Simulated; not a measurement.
Runs of the program on RbCl. It takes space group Pm-3m (No. 221, cubic). Conventional cell: a = 3.936 Å, b = 3.936 Å, c = 3.936 Å, α = 90.00°, β = 90.00°, γ = 90.00°. Rb (site symmetry m-3m) has 8 Cl at 3.41 Å as nearest neighbours. Cl (site symmetry m-3m) has 8 Rb at 3.41 Å as nearest neighbours. Measurements of this composition are mostly on another form, of space group No. 225.

```tsv
task	level	potentials or basis	spin	cell	k mesh	cutoff (eV)	smearing	driver	delta	conventional	points for each segment of the path	other keys	gap on the mesh (eV)	pressure (GPa)	moment (μB)	largest force (eV/Å)
phonons	BLYP	built-in PAW	off	as given	5 × 5 × 5	420	fermi-dirac 0.01 eV	calculator	0.01	-	-	-	5.03	2.1	-	-
relaxation of cell and atoms	PBEsol+D4	built-in PAW	SOC, no magnetisation	relaxed	7 × 7 × 7	420	gaussian 0.1 eV	chain	-	yes	-	-	(c)	0.0	-	-
projected density of states	r2SCANh	built-in PAW	SOC, no magnetisation	as given	4 × 4 × 4	500	cold 0.1 eV	chain	-	-	-	-	6.43	-0.1	-	-
projected density of states	LDA	built-in PAW accurate	off	as given	7 × 7 × 7	900	cold 0.05 eV	chain	-	-	-	scf.occupations.method = cold; scf.occupations.width = 0.05; …	(b)	(a)	-	-
electric field gradients	HSE03	built-in PAW	off	volume scaled by 1.04	4 × 4 × 4	420	fermi-dirac 0.1 eV	-	-	-	-	-	5.88	-0.2	-	-
ladder of functionals	PBEsol	built-in PAW	non-collinear, program default start, SOC	atoms moved at random, drawn with an rms of 0.1 Å	5 × 5 × 5	420	cold 0.05 eV	chain	-	-	-	hamiltonian.xc = pbesol; scf.eigensolver.kind = davidson	4.81	-0.7	0.00	0.04
band structure	rPW86-PBE+rVV10	NC or PseudoDojo by element	off	cell strained at random at fixed volume	5 × 5 × 5	789	tetrahedron	chain	-	-	14	-	4.64	-	-	-
projected density of states	HSE03	PseudoDojo PBEsol stringent	collinear, ferromagnetic start	volume scaled by 0.88	5 × 5 × 5	789	gaussian 0.01 eV	chain	-	-	-	-	6.86	4.1	0.00	-
band structure	PBE	built-in PAW earlier set	non-collinear, ferromagnetic start	as given	9 × 9 × 9	660	methfessel-paxton 0.01 eV	chain	-	-	14	scf.lower_state_search = off; kpoints.mp_grid.grid = 9 × 9 × 9	4.98	0.9	0.00	-
electric field gradients	HSE03	built-in PAW	off	volume scaled by 1.04	4 × 4 × 4	420	fermi-dirac 0.1 eV	chain	-	-	-	-	5.88	-0.2	-	-
band structure	r2SCAN+D4	built-in PAW	SOC, no magnetisation	atoms moved at random, drawn with an rms of 0.02 Å	5 × 5 × 5	500	fermi-dirac 0.01 eV	chain	-	-	14	-	5.78	-0.3	-	0.03
```

Task: Estimate the missing entries.

Result: (a) -2.3; (b) 4.55; (c) 5.07.

Caveats: odd divisions of the mesh miss points on the zone boundary, where band edges often lie, so the gap on the mesh can be too wide (some runs); the thresholds are loose for stress (some runs); the potentials were made for another functional, which shifts forces and pressure (some runs); the PAW data sets were made with another functional, which shifts forces and pressure a little (some runs); the starting moments weren't kept (some runs); the PAW data sets come from PBE, with cores solved anew for the run's functional, which leaves a small shift of forces and pressure (some runs); the rVV10 pressure on norm-conserving files is uncertain (some runs).

A k mesh can miss the band edges, and rows without SOC leave out spin-orbit coupling on Rb.

Cost: 11 timed runs behind this took 9.5 to 94 s of wall time each (median 19 s), on 2 threads of Arm Neoverse N1. Among them: PBEsol+D4 cell relaxation with spin-orbit coupling (2 atoms), 14 s; BLYP phonon run, 19 s; PBE band structure (2 atoms), 54 s; r2SCAN+D4 band structure with spin-orbit coupling (2 atoms), 69 s. Each time covers all that its run computed. The hosts were shared, and the program was a development build.
